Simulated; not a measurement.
# Sr3SnO under changes of volume

One of the cells (26.844 Å³/atom); the others are scaled copies at fixed shape and fractional positions:

```
CELL_PARAMETERS angstrom
5.12000 0.00000 0.00000
0.00000 5.12000 0.00000
0.00000 0.00000 5.12000
ATOMIC_POSITIONS crystal
Sn 0.00000 0.00000 0.00000
Sr 0.50000 0.50000 0.00000
Sr 0.50000 0.00000 0.50000
Sr 0.00000 0.50000 0.50000
O 0.50000 0.50000 0.50000
```

- Program: an electronic-structure code
- Functional: PBE
- Potentials or basis: all-electron LAPW, scalar-relativistic
- Cutoff: 216 eV (chosen from the basis error)
- Basis error allowed: 0.001 eV/atom
- k mesh: 5 × 5 × 5
- Occupations: fermi-dirac, width 0.05 eV
- Spin: no spin polarisation

```csv
volume (Å³/atom),energy over the lowest point (meV/atom),pressure (GPa)
25.233,34.71,5.0
25.770,?,?
26.307,9.94,2.5
26.844,3.38,1.4
27.380,0.17,0.5
27.917,0.00,-0.4
28.454,2.58,-1.1
```

What does the run at 25.770 Å³/atom give?

Energy over the lowest point 20.25 meV/atom; pressure 3.7 GPa.

Worked out: A Birch-Murnaghan fit of order 3 (a polynomial in V^(-2/3)) to the other rows has its minimum at 27.68 Å³/atom with B0 = V·E''(V) = 44 GPa and B' = 4.3. It gives 20.25 meV/atom at 25.770 Å³/atom, against the run's 20.25, and -dE/dV = 3.7 GPa, against 3.7.

Energies are extrapolated to zero smearing.

Cost: 7 timed runs behind this (PBE single point; inputs of 5 atoms) needed 2.9 to 3.5 s of wall time each (median 3.1 s), on 4 threads of Intel Xeon 6975P-C (Granite Rapids). Launch command: `dft run input.yaml --threads 4 --pin off --max-ram 12288MiB --backend cpu --events-out ev --progress --plain --runs-dir out`. The hosts were shared, and the program was a development build.
